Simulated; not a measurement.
**GaIr: how the free axis answers a strain**

GaIr, Pm-3m, a = 3.026 Å. The structure is a COD entry; whether it is the stable form wasn't checked. The program: r2SCAN, PAW, 500 eV, Γ-centred 14×14×14 mesh on 2 atoms, Gaussian smearing 0.10 eV; no spin polarisation. Series: uniaxial strain along a, with b, c and atoms relaxed; x is the strain in per cent. y is the change of c in per cent of 3.026 Å.

```tsv
x (%)	y (%)
-3.0	?
-2.0	0.71
-1.0	0.35
0.0	0.00
1.0	-0.40
2.0	-0.91
3.0	-1.39
```

Question: Fit y = c1 x + c2 x² to the other rows, say what c1 measures, and predict the missing y.

Answer: Least squares on the rows shown. y = −0.3968 x − 0.02302 x². So −c1 = 0.397 is Poisson's ratio for this pair of axes. At x = -3.0 the fit asked for gives 0.98 %. The run gave 1.08 %, so the fit is 0.10 % too low, 4 % of the span of the series, against an rms of 0.02 % on the fitted rows. The row lies outside the fitted range. With a term in x³ added, a fit to the same known rows predicts 0.99 %, no real gain.

Spin–orbit coupling is left out, which can shift energies with elements as heavy as these.

Wall times with 2 atoms in the input, where recorded: r2SCAN single point, 8.9 s; r2SCAN cell relaxation (6 runs), 80 s to 2.2 min each. They ran on one thread (processor not recorded). Each time covers all that its run computed. The program was a development build.
